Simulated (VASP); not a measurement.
# Cu2O (Cuprite) (Pn-3m) in VASP: further runs, part 2 of 2

VASP 6.6.1. Earlier steps stand in the parts before.

## 3. Band structure, BLYP

Contents of INCAR:

```
SYSTEM = Cu2O
PREC = Accurate ; ENCUT = 520
EDIFF = 1E-7 ; ISMEAR = -1
SIGMA = 0.05 ; LREAL = .False.
LASPH = .True. ; NELM = 80
ALGO = Fast ; ISIF = 2
LWAVE = .False. ; LCHARG = .False.
LMAXMIX = 4 ; GGA = B5
ALDAX = 1.0 ; AGGAX = 1.0
AGGAC = 1.0 ; ALDAC = 0.0
```

Contents of KPOINTS:

```
Automatic mesh
0
Gamma
  6 6 6
  0 0 0
```

Contents of POSCAR:

```
Cu2O
1.0
    4.2600000000      0.0000000000      0.0000000000
    0.0000000000      4.2600000000      0.0000000000
    0.0000000000      0.0000000000      4.2600000000
Cu O
4 2
Direct
    0.7500000000      0.2500000000      0.7500000000
    0.7500000000      0.7500000000      0.2500000000
    0.2500000000      0.7500000000      0.7500000000
    0.2500000000      0.2500000000      0.2500000000
    0.5000000000      0.5000000000      0.5000000000
    0.0000000000      0.0000000000      0.0000000000
```

Contents of KPOINTS_OPT:

```
path GXMGRX,MR
15
line-mode
reciprocal
 0.0000000000  0.0000000000  0.0000000000  G
 0.0000000000  0.5000000000  0.0000000000  X

 0.0000000000  0.5000000000  0.0000000000  X
 0.5000000000  0.5000000000  0.0000000000  M

 0.5000000000  0.5000000000  0.0000000000  M
 0.0000000000  0.0000000000  0.0000000000  G

 0.0000000000  0.0000000000  0.0000000000  G
 0.5000000000  0.5000000000  0.5000000000  R

 0.5000000000  0.5000000000  0.5000000000  R
 0.0000000000  0.5000000000  0.0000000000  X

 0.5000000000  0.5000000000  0.0000000000  M
 0.5000000000  0.5000000000  0.5000000000  R
```

Potentials or basis: VASP PAW PBE potentials, release 64 (Cu, O).

On the command line:

```console
$ cat potpaw_PBE.64/Cu/POTCAR potpaw_PBE.64/O/POTCAR > POTCAR
$ mpirun -np 1 vasp_std > vasp.out
```

It converged, with:

```
Free energy             : -24.7061 eV
Pressure                : 9.7 GPa
Band gap on the k mesh  : 0.67 eV, direct
Band gap along the path : 0.67 eV, direct
```

Levels at the corners of the path, in eV from the valence-band top:
| point | band 26 | band 27 | band 28 | band 29 | band 30 | band 31 |
| --- | --- | --- | --- | --- | --- | --- |
| Γ | 0.00 | 0.00 | 0.00 | 0.67 | 1.47 | 1.47 |
| X | -1.19 | -0.39 | -0.39 | 2.40 | 2.40 | 4.42 |
| X | -1.19 | -0.39 | -0.39 | 2.40 | 2.40 | 4.42 |
| M | -1.21 | -0.65 | -0.65 | 2.10 | 2.10 | 3.99 |
| M | -1.21 | -0.65 | -0.65 | 2.10 | 2.10 | 3.99 |
| Γ | 0.00 | 0.00 | 0.00 | 0.67 | 1.47 | 1.47 |
| Γ | 0.00 | 0.00 | 0.00 | 0.67 | 1.47 | 1.47 |
| R | -0.58 | -0.58 | -0.58 | 2.67 | 2.67 | 2.67 |
| R | -0.58 | -0.58 | -0.58 | 2.67 | 2.67 | 2.67 |
| X | -1.19 | -0.39 | -0.39 | 2.40 | 2.40 | 4.42 |
| M | -1.21 | -0.65 | -0.65 | 2.10 | 2.10 | 3.99 |
| R | -0.58 | -0.58 | -0.58 | 2.67 | 2.67 | 2.67 |

Caveat: the PAW data sets were made with another functional, which shifts forces and pressure a little.

## 4. Band structure, PW91

POSCAR is that of step 3.

Contents of INCAR.step1:

```
  ALGO = Normal
  EDIFF = 1E-7
  ENCUT = 520
  GGA = 91
  ISIF = 2
  ISMEAR = -1
  LASPH = T
  LCHARG = T
  LMAXMIX = 4
  LREAL = F
  LWAVE = F
  NELM = 80
  PREC = Accurate
  SIGMA = 0.05
```

Contents of KPOINTS.step1:

```
k-points
0
Gamma
  6 6 6
```

Contents of INCAR.step2:

```
  ALGO = Normal
  EDIFF = 1E-7
  ENCUT = 520
  GGA = 91
  ICHARG = 11
  ISIF = 2
  ISMEAR = 0
  LASPH = T
  LCHARG = F
  LMAXMIX = 4
  LREAL = F
  LWAVE = F
  NELM = 80
  PREC = Accurate
  SIGMA = 0.05
```

Contents of KPOINTS.step2:

```
path GXMGRX,MR
10
line-mode
reciprocal
 0.0000000000  0.0000000000  0.0000000000  G
 0.0000000000  0.5000000000  0.0000000000  X

 0.0000000000  0.5000000000  0.0000000000  X
 0.5000000000  0.5000000000  0.0000000000  M

 0.5000000000  0.5000000000  0.0000000000  M
 0.0000000000  0.0000000000  0.0000000000  G

 0.0000000000  0.0000000000  0.0000000000  G
 0.5000000000  0.5000000000  0.5000000000  R

 0.5000000000  0.5000000000  0.5000000000  R
 0.0000000000  0.5000000000  0.0000000000  X

 0.5000000000  0.5000000000  0.0000000000  M
 0.5000000000  0.5000000000  0.5000000000  R
```

On the command line:

```console
$ cat potpaw_PBE.64/Cu/POTCAR potpaw_PBE.64/O/POTCAR > POTCAR
$ cp INCAR.step1 INCAR
$ cp KPOINTS.step1 KPOINTS
$ mpirun -np 1 vasp_std > vasp.out
$ cp INCAR.step2 INCAR
$ cp KPOINTS.step2 KPOINTS
$ mpirun -np 1 vasp_std > vasp.out
```

Results (log left out):

```
Band gap on the k mesh  : 0.56 eV, direct
Band gap along the path : 0.56 eV, direct
```

Levels at the corners of the path, in eV from the valence-band top:
```
point  band 26  band 27  band 28  band 29  band 30  band 31
    Γ     0.00     0.00     0.00     0.56     1.28     1.28
    X    -1.20    -0.39    -0.39     2.29     2.29     4.27
    X    -1.20    -0.39    -0.39     2.29     2.29     4.27
    M    -1.22    -0.65    -0.65     1.95     1.95     3.88
    M    -1.22    -0.65    -0.65     1.95     1.95     3.88
    Γ     0.00     0.00     0.00     0.56     1.28     1.28
    Γ     0.00     0.00     0.00     0.56     1.28     1.28
    R    -0.57    -0.57    -0.57     2.49     2.49     2.49
    R    -0.57    -0.57    -0.57     2.49     2.49     2.49
    X    -1.20    -0.39    -0.39     2.29     2.29     4.27
    M    -1.22    -0.65    -0.65     1.95     1.95     3.88
    R    -0.57    -0.57    -0.57     2.49     2.49     2.49
```

Caveat: the log is that of the step along the path at fixed density, whose energy, stress, charges and moments have no meaning; the PAW data sets were made with another functional, which shifts forces and pressure a little.

## 5. Band structure, AM05

POSCAR is that of step 4.

Contents of INCAR.step1:

```
SYSTEM = Cu2O
PREC = Accurate
ENCUT = 520
EDIFF = 1E-6
ISMEAR = -1
SIGMA = 0.05
LREAL = .FALSE.
LASPH = .TRUE.
NELM = 100
ALGO = Fast
ISIF = 2
LWAVE = .FALSE.
LCHARG = .TRUE.
LMAXMIX = 4
GGA = AM
NBANDS = 37
```

Contents of KPOINTS.step1:

```
regular mesh
0
G
  6 6 6
  0 0 0
```

Contents of INCAR.step2:

```
SYSTEM = Cu2O
PREC = Accurate
ENCUT = 520
EDIFF = 1E-6
ISMEAR = 0
SIGMA = 0.05
LREAL = .FALSE.
LASPH = .TRUE.
NELM = 100
ALGO = Fast
ISIF = 2
LWAVE = .FALSE.
LCHARG = .FALSE.
LMAXMIX = 4
GGA = AM
NBANDS = 37
ICHARG = 11
```

KPOINTS.step2, as its differences from that of step 4:

```diff
@@ -1,3 +1,3 @@
 path GXMGRX,MR
-10
+20
 line-mode
```

On the command line:

```console
$ cat potpaw_PBE.64/Cu/POTCAR potpaw_PBE.64/O/POTCAR > POTCAR
$ cp INCAR.step1 INCAR
$ cp KPOINTS.step1 KPOINTS
$ mpirun -np 1 vasp_std > vasp.out
$ cp INCAR.step2 INCAR
$ cp KPOINTS.step2 KPOINTS
$ mpirun -np 1 vasp_std > vasp.out
```

It converged, with:

```
Band gap on the k mesh  : 0.51 eV, direct
Band gap along the path : 0.51 eV, direct
```

Levels at the corners of the path, in eV from the valence-band top:
```
point  band 26  band 27  band 28  band 29  band 30  band 31
    Γ     0.00     0.00     0.00     0.51     1.21     1.21
    X    -1.19    -0.40    -0.40     2.25     2.25     4.21
    X    -1.19    -0.40    -0.40     2.25     2.25     4.21
    M    -1.21    -0.66    -0.66     1.89     1.89     3.83
    M    -1.21    -0.66    -0.66     1.89     1.89     3.83
    Γ     0.00     0.00     0.00     0.51     1.21     1.21
    Γ     0.00     0.00     0.00     0.51     1.21     1.21
    R    -0.57    -0.57    -0.57     2.43     2.43     2.43
    R    -0.57    -0.57    -0.57     2.43     2.43     2.43
    X    -1.19    -0.40    -0.40     2.25     2.25     4.21
    M    -1.21    -0.66    -0.66     1.89     1.89     3.83
    R    -0.57    -0.57    -0.57     2.43     2.43     2.43
```

Caveat: the log is that of the step along the path at fixed density, whose energy, stress, charges and moments have no meaning; the PAW data sets were made with another functional, which shifts forces and pressure a little.

## 6. Summary

| level | gap on the mesh (eV) | pressure (GPa) |
| --- | --- | --- |
| revPBE | 0.54 | 7.0 |
| BLYP | 0.67 | 9.7 |
| PW91 | 0.56 | - |
| AM05 | 0.51 | - |

Alike in all rows: task band structure; potentials or basis VASP PAW PBE potentials, release 64 (Cu, O); no spin polarisation; cell as given; k mesh 6 × 6 × 6; cutoff (eV) 520; smearing fermi-dirac 0.05 eV.

On the cell as given the gap runs from 0.51 eV (AM05) to 0.67 eV (BLYP).

Caveats: the PAW data sets were made with another functional, which shifts forces and pressure a little.

Total energies depend on the potentials used, so only differences within one code and one set of settings carry meaning.

## 7. Comparison with measurements

Step 2. Against the measured gap of Cu2O, 2.17 eV (direct; quoted in “Importance of surface oxygen vacancies for ultrafast hot carrier relaxation and transport in Cu2O”, 2021, arxiv:2103.03167), the calculated 0.54 eV is off by -1.63 eV. So large a miss can be the level of theory's own, or it may mean another phase, state or a wrong row. The value is that of revPBE, without temperature or zero-point motion. Semilocal functionals fall short of measured gaps as a rule.

Step 3. Against the measured gap of Cu2O, 2.17 eV (direct; quoted in “Importance of surface oxygen vacancies for ultrafast hot carrier relaxation and transport in Cu2O”, 2021, arxiv:2103.03167), the calculated 0.67 eV is off by -1.50 eV. So large a miss can be the level of theory's own, or it may mean another phase, state or a wrong row. The value is that of BLYP, without temperature or zero-point motion. Semilocal functionals fall short of measured gaps as a rule.

Step 4. A measured gap of Cu2O is 2.17 eV (direct; quoted in “Importance of surface oxygen vacancies for ultrafast hot carrier relaxation and transport in Cu2O”, 2021, arxiv:2103.03167); the calculated 0.56 eV misses it by -1.61 eV. So large a miss can be the level of theory's own, or it may mean another phase, state or a wrong row. The value is that of PW91, without temperature or zero-point motion. Semilocal functionals fall short of measured gaps as a rule.

Step 5. A measured gap of Cu2O is 2.17 eV (direct; quoted in “Importance of surface oxygen vacancies for ultrafast hot carrier relaxation and transport in Cu2O”, 2021, arxiv:2103.03167); the calculated 0.51 eV misses it by -1.66 eV. So large a miss can be the level of theory's own, or it may mean another phase, state or a wrong row. The value is that of AM05, without temperature or zero-point motion. Semilocal functionals fall short of measured gaps as a rule.
